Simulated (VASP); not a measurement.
**TlCl in VASP: the effect of functional**

TlCl:

```
CELL_PARAMETERS angstrom
0.00000 3.21955 3.21955
3.21955 0.00000 3.21955
3.21955 3.21955 0.00000
ATOMIC_POSITIONS crystal
Tl 0.00000 0.00000 0.00000
Cl 0.50000 0.50000 0.50000
```

The cell comes from a database or a generator and needn't be the stable form of this composition.

Alike in all runs:

```yaml
Program: VASP 6.6.1
Task: band structure
Cutoff: 520 eV
k_mesh: 7 × 7 × 7
Occupations: fermi-dirac, width 0.05 eV
Spin: no spin polarisation
```

```tsv
functional	potentials or basis	pressure (GPa)
LDA	VASP PAW LDA potentials, release 64 (Tl_d, Cl)	?
PBEsol	VASP PAW PBE potentials, release 64 (Tl_d, Cl)	-1.1
RPBE	VASP PAW PBE potentials, release 64 (Tl_d, Cl)	2.6
revPBE	VASP PAW PBE potentials, release 64 (Tl_d, Cl)	2.1
BLYP	VASP PAW PBE potentials, release 64 (Tl_d, Cl)	2.3
AM05	VASP PAW PBE potentials, release 64 (Tl_d, Cl)	-0.1
PW91	VASP PAW PBE potentials, release 64 (Tl_d, Cl)	0.6
r2SCAN	VASP PAW PBE potentials, release 64 (Tl_d, Cl)	-0.1
SCAN	VASP PAW PBE potentials, release 64 (Tl_d, Cl)	-0.4
TPSS	VASP PAW PBE potentials, release 64 (Tl_d, Cl)	0.6
```

Question: What does the run with functional LDA give?

Answer: Pressure -2.6 GPa.

Caveats: the PAW data sets were made with another functional, which shifts forces and pressure a little (some runs).

Runs at the PBE level aren't shown here.

Timing: 10 timed runs behind this (inputs of 2 atoms) took 50 s to 4.1 min of wall time each (median 53 s), on one MPI rank of Intel Xeon 6975P-C (Granite Rapids). Among them: LDA band structure, 50 s; PBEsol band structure, 53 s; revPBE band structure, 53 s; AM05 band structure, 54 s; SCAN band structure, 3.4 min; TPSS band structure, 4.1 min. This isn't a like-for-like benchmark. The hosts were shared, so the times are rough.
